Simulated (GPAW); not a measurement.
A run of GPAW 26.7.0 is set up as follows.

The input run.py:

```python
from ase.dft.bandgap import bandgap
from ase.io import read, write
from ase.units import GPa
from gpaw import GPAW, PW

atoms = read('POSCAR')

calc = GPAW(mode=PW(650),
            xc='PBE',
            kpts={'size': (8, 8, 8), 'gamma': True},
            occupations={'name': 'fermi-dirac', 'width': 0.05},
            nbands=19,
            maxiter=120,
            txt='gpaw.txt')
atoms.calc = calc
energy = atoms.get_potential_energy()
forces = atoms.get_forces()
stress = atoms.get_stress()
calc.write('gs.gpw')
write('result.traj', atoms)
print(f'Energy: {energy:.6f} eV')
print('Forces (eV/A):')
print(forces.round(4))
print('Stress (GPa):', (stress / GPa).round(3))
print('Fermi level:', round(calc.get_fermi_level(), 4), 'eV')
print(f'Gap: {bandgap(calc)[0]:.4f} eV, direct: {bandgap(calc, direct=True)[0]:.4f} eV')
```

File POSCAR:

```
TaC
1.0
    0.0000000000      2.2230000000      2.2230000000
    2.2230000000      0.0000000000      2.2230000000
    2.2230000000      2.2230000000      0.0000000000
Ta C
1 1
Direct
    0.0000000000      0.0000000000      0.0000000000
    0.5000000000      0.5000000000      0.5000000000
```

Potentials or basis: GPAW PAW data sets (gpaw-data 1.2.1), pw.

Launch:

```sh
$ OMP_NUM_THREADS=1 python run.py
```

Q: Estimate the band gap on the k mesh.

A: None (metal or under the smearing width).

Q: Predict the pressure.

A: 7.5 GPa.

Caveat: the cutoff is short for stress and forces, so pressures can be off by a GPa or more. Spin-orbit coupling is left out, which matters for the levels of Ta.

Time and hardware: a run of the PBE single point behind this (2 atoms in its input) needed 11 s of wall time on one thread of Intel Xeon Platinum 8259CL (Skylake/Cascade Lake). The host was shared with other jobs, which can slow a run.
